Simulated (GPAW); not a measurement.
Crystal: SiC (Moissanite 3C).

```
Si C
1.0
     0.00000    2.17900    2.17900
     2.17900    0.00000    2.17900
     2.17900    2.17900    0.00000
Si C
1 1
Direct
  0.00000 0.00000 0.00000
  0.75000 0.75000 0.75000
```

Base run:

| Quantity | Value |
| --- | --- |
| Program | GPAW 26.7.0 |
| Functional | TPSS |
| Potentials or basis | GPAW PAW data sets (gpaw-data 1.2.1) |
| Cutoff | 800 eV |
| Basis | pw |
| k mesh | 10 × 10 × 10 |
| Occupations | fermi-dirac, width 0.05 eV |
| Spin | no spin polarisation |

Its results: band gap on the k mesh 1.32 eV, indirect (least direct gap 4.54 eV).

Question: The run is repeated on the same cell with these changes: functional from TPSS to YS-PBE0; cutoff from 800 eV to 600 eV; k mesh from 10 × 10 × 10 to 5 × 5 × 5. What comes out?

Answer: Band gap on the k mesh 3.08 eV, indirect (least direct gap 6.29 eV).

Several settings changed at once, so the effect can't be laid on one alone.

Caveats: some runs use coarse meshes; an odd mesh through Γ misses points on the zone boundary, where band edges often lie (some runs).

Wall time of the runs with 2 atoms in the input: TPSS band structure, 1.9 min; YS-PBE0 single point, 25 min. They ran on one thread of Intel Xeon Platinum 8488C (Sapphire Rapids). The times give a sense of scale, and aren't a controlled comparison. The hosts were shared, so the times are rough.
